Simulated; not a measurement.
## Property card for MoSe2

Method: DFT PBE+D3(BJ), scalar-relativistic, plane waves, PAW.

Cutoff 420 eV; k points 9×9×9 on the computed 3-atom cell (Γ-centred); Gaussian smearing, width 0.02 eV; no spin polarisation.

The structure is relaxed at this level of theory with its symmetry kept. This form isn't the usual stable structure of the compound.

It takes space group R3m (No. 160, trigonal). Conventional cell: a = 3.283 Å, b = 3.283 Å, c = 18.992 Å, α = 90.00°, β = 90.00°, γ = 120.00°. Mo (site symmetry 3m) is surrounded by 6 Se at 2.53 Å. Around Se (site symmetry 3m) lie 3 Mo at 2.53 Å. Around Se (site symmetry 3m) lie 3 Mo at 2.53 Å.

```
Volume per atom                                                                                                                                                                                                                     : 19.69 Å³
Kohn–Sham band gap                                                                                                                                                                                                                  : 0.74 eV, indirect from T to (0.000, 0.190, -0.190)
Löwdin character of the top 1 eV of the valence band                                                                                                                                                                                : Mo 4d 58 %, Se 4p 38 %
Löwdin character of the lowest 1 eV of the conduction band                                                                                                                                                                          : Mo 4d 68 %, Se 4p 27 %
Electron masses at the edge by Cartesian direction of the computed cell, whose vectors are (1.641, 0.948, 6.331), (-1.641, 0.948, 6.331), (0.000, -1.895, 6.331) Å (m_e; degenerate bands sorted by energy; no spin-orbit coupling) : x: 0.66; y: 0.58; z: 0.47
Hole masses at the edge by Cartesian direction of the computed cell, whose vectors are (1.641, 0.948, 6.331), (-1.641, 0.948, 6.331), (0.000, -1.895, 6.331) Å (m_e; degenerate bands sorted by energy; no spin-orbit coupling)     : x: 0.73; y: 0.73; z: 1.6
Electronic dielectric constant xx, yy, zz of the computed cell, whose vectors are (1.641, 0.948, 6.331), (-1.641, 0.948, 6.331), (0.000, -1.895, 6.331) Å (independent particles)                                                   : 18.1, 18.1, 12.6
Bader charges (e)                                                                                                                                                                                                                   : Mo (1 in the cell) 0.96, Se (1 in the cell) -0.48, Se (1 in the cell) -0.48
```

An odd mesh misses points on the zone edge, so a gap read on it can be too wide.

A ferromagnetic start lost its moments in a first run, so spin was left out; other magnetic orders weren't tried.

Cost: 12 of the runs behind this (inputs of 3 atoms) took 11 s to 4.1 min of wall time each (median 63 s), on one thread of Arm Neoverse V2. For example: PBE+D3(BJ) cell relaxation, 42 s; PBE+D3(BJ) fixed-volume relaxation (7 runs), 52 to 75 s each; PBE+D3(BJ) single point, 70 s. Launch command: `dft run input.yaml --threads 1 --pin off --max-ram 2560MiB --backend cpu --events-out ev --progress --plain --runs-dir out`. This isn't a like-for-like benchmark. The hosts were shared with other jobs. The program was a development build.
